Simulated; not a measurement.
**ZrIr2 (Fd-3m) under several functionals**

Plane-wave DFT with scalar-relativistic PAW potentials. The same structure was relaxed (cell and atoms, symmetry kept) in separate runs at each level. No spin polarisation.

```csv
level,cutoff (eV),k mesh,V (Å³/atom),a (Å),B0 (GPa)
PBEsol,420,8×8×8,16.518,7.346,–
r2SCAN,500,8×8×8,16.779,7.385,264
PBE,420,8×8×8,17.045,7.423,–
```

Q: Where does PBE+D3(BJ) (420 eV, k mesh 8×8×8) fall?

A: V (Å³/atom) 16.609, a (Å) 7.360. Its volume is between those of PBEsol and r2SCAN. The usual order of volumes, PBEsol < PBE, holds here (16.518, 17.045 Å³/atom). As a rule PBEsol, built on the gradient expansion of slowly varying densities, lies between LDA and PBE; PBE's stronger gradient term for exchange weakens bonds. Adding D3 to PBE changes the volume by -2.6 %; the term is attractive, so it pulls cells in. In metals the pairwise form ignores screening by the conduction electrons and often pulls in too far. r2SCAN lies 1.6 % under PBE in volume.

Spin–orbit coupling is left out, which can shift energies with elements as heavy as these.

Run times: 8 of the runs behind this (inputs of 6 atoms) needed 19 s to 1.8 min of wall time each (median 55 s), on one thread of Arm Neoverse V2 or Intel Xeon at 2.5 GHz (Skylake/Cascade Lake), where recorded. Some hosts were shared, and the program was a development build.
